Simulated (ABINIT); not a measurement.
# MnPt (P4/mmm) in ABINIT: further runs

The runs below take MnPt through Hubbard U by linear response, Hund's J by linear response, with LDA+U.

All numbers are computed with ABINIT 10.8.3 (patched build); they aren't measurements. Logs are shortened: lines on timing, memory, paths and dates and some standing lists are left out, and cuts for length are marked. The log counts tension as positive stress, the text compression.

### Step 1. The structure

It takes space group P4/mmm (No. 123, tetragonal). The conventional cell has a = 2.830 Å, b = 2.830 Å, c = 3.660 Å, α = 90.00°, β = 90.00°, γ = 90.00°. Mn (site symmetry 4/mmm) is surrounded by 8 Pt at 2.71 Å and 4 Mn at 2.83 Å. Pt (site symmetry 4/mmm) is surrounded by 8 Mn at 2.71 Å and 4 Pt at 2.83 Å.

### Step 2. Hubbard U by linear response, LDA+U, collinear spin, ferromagnetic start

File run.abi:

```
# Datasets
ndtset 2

# Pseudopotentials
pp_dirpath "./"
pseudos "Mn.LDA_PW-JTH.xml, Pt.LDA_PW-JTH.xml"

# Structure
acell 3*1.0
rprim
     5.3479249327     0.0000000000     0.0000000000
     0.0000000000     5.3479249327     0.0000000000
     0.0000000000     0.0000000000     6.9163976161
ntypat 2
znucl 25 78
natom 2
typat 1 2
xred
            0.0            0.0            0.0
            1/2            1/2            1/2

# Plane-wave basis
ecut 598.650497 eV
pawecutdg 44.0

# k points
kptopt 2
ngkpt 4 4 4
nshiftk 1
shiftk 0.0 0.0 0.0

# Exchange and correlation
ixc 7

# Bands and occupations
nband 18
occopt 3
tsmear 0.00367493

# Spin
nsppol 2
spinat
     0.0000000000     0.0000000000     4.0000000000
     0.0000000000     0.0000000000     0.0000000000
nsym 1

# DFT+U
usepawu 1
lpawu 2 -1
upawu 0.0 0.0 eV
jpawu 0.0 0.0 eV
dmatpuopt 1

# SCF cycle
nstep 120
npulayit 2
tolvrs 1.0e-9

# Output
prteig 0
prtebands 0
prtden 0
prtwf 0

# Linear response
irdwfk 1
macro_uj 1
pawujat 1
pawujv1 -0.1 eV
pawujv2 0.1 eV
```

File gs.abi:

```
# Pseudopotentials
pp_dirpath "./"
pseudos "Mn.LDA_PW-JTH.xml, Pt.LDA_PW-JTH.xml"

# Structure
acell 3*1.0
rprim
     5.3479249327     0.0000000000     0.0000000000
     0.0000000000     5.3479249327     0.0000000000
     0.0000000000     0.0000000000     6.9163976161
ntypat 2
znucl 25 78
natom 2
typat 1 2
xred
            0.0            0.0            0.0
            1/2            1/2            1/2

# Plane-wave basis
ecut 598.650497 eV
pawecutdg 44.0

# k points
kptopt 2
ngkpt 4 4 4
nshiftk 1
shiftk 0.0 0.0 0.0

# Exchange and correlation
ixc 7

# Bands and occupations
nband 18
occopt 3
tsmear 0.00367493

# Spin
nsppol 2
spinat
     0.0000000000     0.0000000000     4.0000000000
     0.0000000000     0.0000000000     0.0000000000
nsym 1

# DFT+U
usepawu 1
lpawu 2 -1
upawu 0.0 0.0 eV
jpawu 0.0 0.0 eV
dmatpuopt 1

# SCF cycle
nstep 120
npulayit 2
tolvrs 1.0e-9

# Output
prteig 0
prtebands 0
prtden 0
```

Potentials or basis: JTH PAW LDA v2.0.

The run is started by

```sh
$ abinit gs.abi > log 2>&1
$ ln -s gso_WFK runi_DS1_WFK
$ ln -s gso_WFK runi_DS2_WFK
$ abinit run.abi > log 2>&1
$ lruj runo_DS1_LRUJ.nc runo_DS2_LRUJ.nc > lruj.log 2>&1
```

run.abo:

```text
.Version 10.8.3 of ABINIT
 DATASET    1 : space group P1 (#  1); Bravais aP (primitive triclinic)
================================================================================
 Values of the parameters that define the memory need for DATASET  1.
     intxc =       0    ionmov =       0      iscf =      17    lmnmax =      18
     lnmax =       6     mgfft =      30  mpssoang =       3    mqgrid =    3001
     natom =       2  nloc_mem =       2    nspden =       2   nspinor =       1
    nsppol =       2      nsym =       1    n1xccc =       1    ntypat =       2
    occopt =       3   xclevel =       1
       mpw =         984          nfft =       17280          nkpt =          36
 PAW method is used; the additional fine FFT grid is defined by:
   mgfftf=        45    nfftf =     46080
================================================================================
================================================================================

 DATASET    2 : space group P1 (#  1); Bravais aP (primitive triclinic)
================================================================================
 Values of the parameters that define the memory need for DATASET  2.
     intxc =       0    ionmov =       0      iscf =      17    lmnmax =      18
     lnmax =       6     mgfft =      30  mpssoang =       3    mqgrid =    3001
     natom =       2  nloc_mem =       2    nspden =       2   nspinor =       1
    nsppol =       2      nsym =       1    n1xccc =       1    ntypat =       2
    occopt =       3   xclevel =       1
       mpw =         984          nfft =       17280          nkpt =          36
 PAW method is used; the additional fine FFT grid is defined by:
   mgfftf=        45    nfftf =     46080
================================================================================
================================================================================

--------------------------------------------------------------------------------
------------- Echo of variables that govern the present computation ------------
--------------------------------------------------------------------------------
 -outvars: echo values of preprocessed input variables --------
            acell      1.0000000000E+00  1.0000000000E+00  1.0000000000E+00 Bohr
              amu      5.49380500E+01  1.95080000E+02
         atvshift1      -0.00367   -0.00367   -0.00367   -0.00367   -0.00367
                        -0.00367   -0.00367   -0.00367   -0.00367   -0.00367
                         0.00000    0.00000    0.00000    0.00000    0.00000
                         0.00000    0.00000    0.00000    0.00000    0.00000
         atvshift2       0.00367    0.00367    0.00367    0.00367    0.00367
                         0.00367    0.00367    0.00367    0.00367    0.00367
                         0.00000    0.00000    0.00000    0.00000    0.00000
                         0.00000    0.00000    0.00000    0.00000    0.00000
           diemix      4.50000000E-01
        dmatpuopt           1
             ecut      2.20000000E+01 Hartree
           irdwfk           1
              ixc           7
           jdtset        1    2
           kptopt           2
         kptrlatt        4    0    0      0    4    0      0    0    4
          kptrlen      2.13916997E+01
            lpawu           2      -1
         macro_uj        1
            natom           2
            nband          18
        natvshift        5
           ndtset           2
            ngfft          24      24      30
          ngfftdg          32      32      45
             nkpt          36
         npulayit           2
           nspden           2
           nsppol           2
            nstep         120
             nsym           1
           ntypat           2
           occopt           3
        pawecutdg      4.40000000E+01 Hartree
           pawujv1    -3.6749322176E-03 Hartree
           pawujv2     3.6749322176E-03 Hartree
           prtden           0
        prtebands           0
           prteig           0
            prtwf           0
            rprim      5.3479249327E+00  0.0000000000E+00  0.0000000000E+00
                       0.0000000000E+00  5.3479249327E+00  0.0000000000E+00
                       0.0000000000E+00  0.0000000000E+00  6.9163976161E+00
          spgroup           1
           spinat      0.0000000000E+00  0.0000000000E+00  4.0000000000E+00
                       0.0000000000E+00  0.0000000000E+00  0.0000000000E+00
           tolvrs      1.00000000E-09
           tsmear      3.67493000E-03 Hartree
            typat      1  2
          usepawu           1
           useylm           1
[... 467 lines left out ...]
*********************************************************************
Note: For more reliable linear regressions of the response
matrices, it is advised that you have more than two points.
See the LRUJ protocol for more information.

 URES      ii    nat       r_max    U(J)[eV]   U_ASA[eV]   U_inf[eV]
 URES       1      1     0.00000     2.28427     1.28425     0.86405
 URES       2      8    10.24880     8.00906     4.50279     3.02949
 URES       3     27    10.24880     8.79912     4.94698     3.32834
 URES       4     64    20.49750     8.99436     5.05674     3.40219
 URES       5    125    20.49750     9.06400     5.09590     3.42853
 URES       6    216    30.74630     9.09479     5.11321     3.44018

 ---------- calculate U, (J) end --------------

================================================================================

 ----iterations are completed or convergence reached----

 Mean square residual over all n,k,spin=   25.801E-10; max=  23.560E-07
 reduced coordinates (array xred) for    2 atoms
       0.000000000000      0.000000000000      0.000000000000
       0.500000000000      0.500000000000      0.500000000000
 rms dE/dt=  2.9429E-09; max dE/dt=  2.6908E-09; dE/dt below (all hartree)
    1      -0.000000001619     -0.000000006206      0.000000000387
    2       0.000000002691      0.000000001018     -0.000000001549

 cartesian coordinates (angstrom) at end:
    1      0.00000000000000     0.00000000000000     0.00000000000000
    2      1.41499999904245     1.41499999904245     1.82999999875048

 cartesian forces (hartree/bohr) at end:
    1      0.00000000040296     0.00000000067541    -0.00000000013995
    2     -0.00000000040296    -0.00000000067541     0.00000000013995
 frms,max,avg= 4.6121009E-10 6.7541250E-10  -1.002E-10  4.851E-10  8.398E-11 h/b

 cartesian forces (eV/Angstrom) at end:
    1      0.00000002072096     0.00000003473111    -0.00000000719664
    2     -0.00000002072096    -0.00000003473111     0.00000000719664
 frms,max,avg= 2.3716377E-08 3.4731107E-08  -5.152E-09  2.494E-08  4.318E-09 e/A
 length scales=  1.000000000000  1.000000000000  1.000000000000 bohr
              =  0.529177210544  0.529177210544  0.529177210544 angstroms
 Fermi (or HOMO) energy (hartree) =   0.31216   Average Vxc (hartree)=  -0.45106
 Magnetization (Bohr magneton)=  4.03542292E+00
 Total spin up =  1.45177115E+01   Total spin down =  1.04822885E+01
 Eigenvalues (hartree) for nkpt=  36  k points, SPIN UP:
 kpt#   1, nband= 18, wtk=  0.01563, kpt=  0.0000  0.0000  0.0000 (reduced coord)
  -2.63243   -1.49551   -1.49546   -1.49546   -0.03416    0.08903    0.09179    0.19180
   0.19180    0.22316    0.24034    0.26912    0.29682    0.31190    0.31190    0.41660
   0.68789    0.69604
      occupation numbers for kpt#   1
   1.00000    1.00000    1.00000    1.00000    1.00000    1.00000    1.00000    1.00000
   1.00000    1.00000    1.00000    0.99999    0.98486    0.51751    0.51751    0.00000
   0.00000    0.00000
 prteigrs : prtvol=0 or 1, do not print more k-points.

 Eigenvalues (hartree) for nkpt=  36  k points, SPIN DOWN:
 kpt#   1, nband= 18, wtk=  0.01563, kpt=  0.0000  0.0000  0.0000 (reduced coord)
  -2.49640   -1.36423   -1.36266   -1.36266   -0.01861    0.10987    0.11334    0.22252
   0.22252    0.26737    0.32043    0.36497    0.40133    0.40462    0.40462    0.43596
   0.71733    0.71733
      occupation numbers for kpt#   1
   1.00000    1.00000    1.00000    1.00000    1.00000    1.00000    1.00000    1.00000
   1.00000    0.99999    0.09525    0.00000    0.00000    0.00000    0.00000    0.00000
   0.00000    0.00000
 prteigrs : prtvol=0 or 1, do not print more k-points.

--- !EnergyTerms
iteration_state     : {dtset: 2, }
comment             : Components of total free energy in Hartree
kinetic             :  2.04952480720721E+01
hartree             :  2.65688605759067E+01
xc                  : -6.57227035228568E+00
Ewald energy        : -9.96213018048359E+01
psp_core            :  7.57817006131929E+00
local_psp           : -7.49787096905896E+01
PAW spherical_terms : -5.59324063418924E+00
internal            : -1.32123243772602E+02
'-kT*entropy'       : -2.20592143193605E-03
total_energy        : -1.32125449694034E+02
total_energy_eV     : -3.59531664454830E+03
...

--- !EnergyTermsDC
iteration_state     : {dtset: 2, }
comment             : '"Double-counting" decomposition of free energy'
band_energy         : -1.04143854502068E+01
Ewald energy        : -9.96213018048359E+01
psp_core            :  7.57817006131929E+00
xc_dc               : -2.49541362937523E+01
PAW spherical_terms : -4.69716921452043E+00
internal            : -1.32108822701996E+02
'-kT*entropy'       : -2.20592143193605E-03
total_energy_dc     : -1.32111028623428E+02
total_energy_dc_eV  : -3.59492422722595E+03
...

--- !EnergyTermsWithPAWCore
iteration_state     : {dtset: 2, }
comment             : 'Components of total free energy, including PAW core contributions'
Total energy        : -1.95600440136246E+04
Total energy DC     : -1.95600295925540E+04
Total energy (eV)   : -5.32255912643127E+05
Total energy DC (eV): -5.32255520225804E+05
...

 Cartesian components of stress tensor (hartree/bohr^3)
  sigma(1 1)=  4.62667376E-04  sigma(3 2)=  8.19036977E-13
  sigma(2 2)=  4.62667353E-04  sigma(3 1)=  9.97194490E-13
  sigma(3 3)=  3.46511351E-04  sigma(2 1)=  7.01184853E-12

-Cartesian components of stress tensor (GPa)         [Pressure= -1.2473E+01 GPa]
- sigma(1 1)=  1.36121442E+01  sigma(3 2)=  2.40968998E-08
- sigma(2 2)=  1.36121435E+01  sigma(3 1)=  2.93384748E-08
- sigma(3 3)=  1.01947159E+01  sigma(2 1)=  2.06295706E-07

== END DATASET(S) ==============================================================
================================================================================

 -outvars: echo values of variables after computation  --------
            acell      1.0000000000E+00  1.0000000000E+00  1.0000000000E+00 Bohr
           etotal1    -1.3213995377E+02
           etotal2    -1.3211102862E+02
            fcart1     3.9361635512E-10 -8.9362730556E-10 -4.7441937256E-11
                      -3.9361635512E-10  8.9362730556E-10  4.7441937256E-11
            fcart2     4.0295847978E-10  6.7541249586E-10 -1.3995240779E-10
                      -4.0295847978E-10 -6.7541249586E-10  1.3995240779E-10
            rprim      5.3479249327E+00  0.0000000000E+00  0.0000000000E+00
                       0.0000000000E+00  5.3479249327E+00  0.0000000000E+00
                       0.0000000000E+00  0.0000000000E+00  6.9163976161E+00
           strten1     4.7035408709E-04  4.7035407196E-04  3.5864800934E-04
                       4.1896284877E-12 -3.0305814904E-12 -7.3898957441E-12
           strten2     4.6266737601E-04  4.6266735319E-04  3.4651135111E-04
                       8.1903697666E-13  9.9719448952E-13  7.0118485268E-12
           xangst      0.0000000000E+00  0.0000000000E+00  0.0000000000E+00
                       1.4149999990E+00  1.4149999990E+00  1.8299999988E+00
             xred      0.0000000000E+00  0.0000000000E+00  0.0000000000E+00
                       5.0000000000E-01  5.0000000000E-01  5.0000000000E-01
 Calculation completed.
```

Wall time 2.2 min (1 thread of Intel Xeon Platinum 8488C (Sapphire Rapids), shared host); peak memory 0.11 GiB.

What came out:

| Property | Result |
| --- | --- |
| Free energy | -3595.3174 eV |
| Band gap on the k mesh | none (metal or under the smearing width) |
| Net moment | 4.04 μB per cell |
| Site moments | Mn +3.43; Pt +0.41 μB |
| Hubbard U from linear response | 9.14 eV |

Eigenvalues of the final occupation matrices:
```tsv
site	spin	trace	eigenvalues
atom 1	1	3.39	0.66 0.66 0.67 0.70 0.71
atom 1	2	0.54	0.05 0.09 0.10 0.15 0.15
```

Caveat: the k mesh is coarse (spacing up to 0.56 Å⁻¹), so the values aren't converged; the shifted atom has its images in every cell, so this scalar value isn't converged in cell size and belongs to these projectors alone; the cutoff is too short for stress, so the log's stress isn't used; the U is typed as a test and isn't derived for this compound.

(Continued in part 2 of 2.)
